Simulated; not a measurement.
# MgSiP2: opening a crack plane

MgSiP2, I-42d, a = 5.750 Å, c = 10.261 Å. The structure is a COD entry; whether it is the stable form wasn't checked. The program: PBE, PAW, 420 eV, Γ-centred 5×6×3 mesh on 16 atoms, Gaussian smearing 0.05 eV; no spin polarisation. One cut on (011) per cell of 16 atoms is opened rigidly by x, between planes of P and Mg that stand 0.84 Å apart; y is the energy per area (33.816 Å², 1 eV/Å² = 16.02 J/m²).

```tsv
x (Å)	y (J/m²)
0.00	0.000
0.25	?
0.50	0.498
0.75	0.902
1.00	1.298
1.50	1.945
2.00	2.357
3.00	2.718
4.50	2.862
6.00	2.901
```

Fit the universal binding curve y = W[1 − (1 + x/l) e^(−x/l)] to the other rows, give the peak stress, and predict the missing value.

Least squares gives W = 2.90 J/m² and l = 0.656 Å. The stress dy/dx peaks at x = l with W/(e l) = 16.3 GPa, for rigid faces. At x = 0.25: x/l = 0.381, y = 0.164 J/m². The run gave 0.156 J/m², so the fit is 0.008 J/m² too high, within the rms miss on the fitted rows (0.013 J/m²).

Cost: 12 runs of about 15 core-minutes in all, on Intel Xeon Platinum 8488C (Sapphire Rapids) (shared hosts).